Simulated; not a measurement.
## Ideal shear of a crystal plane in SnS2

These are results of DFT PBE+D3(BJ), scalar-relativistic, plane waves, PAW, not measurements. Settings: plane waves to 420 eV, k-mesh 8×8×3 (Γ-centred), Gaussian smearing 0.05 eV. No spin polarisation. Energies are free energies at this smearing, counted from the undisturbed cell; pressure is positive in compression.

Reference structure (relaxed at this level; this form isn't the usual structure):

```yaml
crystal:
  lattice:
    - [-3.66851, 0.00000, 0.00000]
    - [-1.83425, -3.17702, 0.00000]
    - [0.00000, 0.00000, 11.65268]
  atoms:
    - { symbol: Sn, position: [0.33333, 0.33333, 0.06353] }
    - { symbol: Sn, position: [0.66667, 0.66667, 0.56353] }
    - { symbol: S, position: [0.66667, 0.66667, 0.19033] }
    - { symbol: S, position: [0.33333, 0.33333, 0.69033] }
    - { symbol: S, position: [0.00000, 0.00000, 0.43649] }
    - { symbol: S, position: [0.00000, 0.00000, 0.93649] }
```

The cut lies on the cell's a–b face, a (0 0 1) plane (indices in the standard cell, whose axes needn't be the Cartesian ones shown) of area 11.65 Å², between layers 1.48 Å apart. Vector c is tilted by f times 1·a + 0·b (length 3.669 Å) with the atoms' Cartesian places fixed: one unrelaxed fault a cell. The traction is dγ/du, the slope of γ against the slip u in Å. Some rows repeat others by symmetry and weren't run.

| f | γ (mJ/m²) | traction (GPa) |
| --- | --- | --- |
| 0.0000 | 0 | 0.0 |
| 0.1000 | 353 | 19.8 |
| 0.2000 | 1509 | 43.9 |
| 0.3000 | 3530 | 63.7 |
| 0.4000 | 5791 | 52.1 |
| 0.5000 | 6833 | 0.0 |
| 0.6000 | 5791 | -52.1 |
| 0.7000 | 3530 | -63.7 |
| 0.8000 | 1509 | -43.9 |
| 0.9000 | 353 | -19.8 |

Task: Read off the first barrier and the stress needed to climb it, and compare with Frenkel's sinusoid.

Result: The first sampled maximum lies at f = 0.500, a slip of 1.83 Å, with γ ≈ 6833 mJ/m², which stands in for the unstable fault energy γ_us, and the steepest sampled slope before it is 63.7 GPa. A sinusoid γ = γ_us sin²(πu/λ) with its maximum there has λ = 3.67 Å and a largest slope πγ_us/λ = 58.5 GPa (1 mJ/m² per Å = 0.01 GPa). The stand-in is too high: the stress and forces give a traction of 161.3 GPa across the line at this point, so it is no saddle, and slip that bends off the line crosses lower.

Task: Is there a metastable fault on this line?

Result: Apart from points where γ returns to about zero, no local minimum shows among the samples, so at this sampling the line offers no fault for a dislocation to split on; a fault can still lie off the line.

The cut is rigid; relaxing the faces lowers these energies and usually the stresses.

Cost: 6 runs of about 2.5 core-minutes in all, on Intel Xeon Platinum 8488C (Sapphire Rapids) (shared hosts).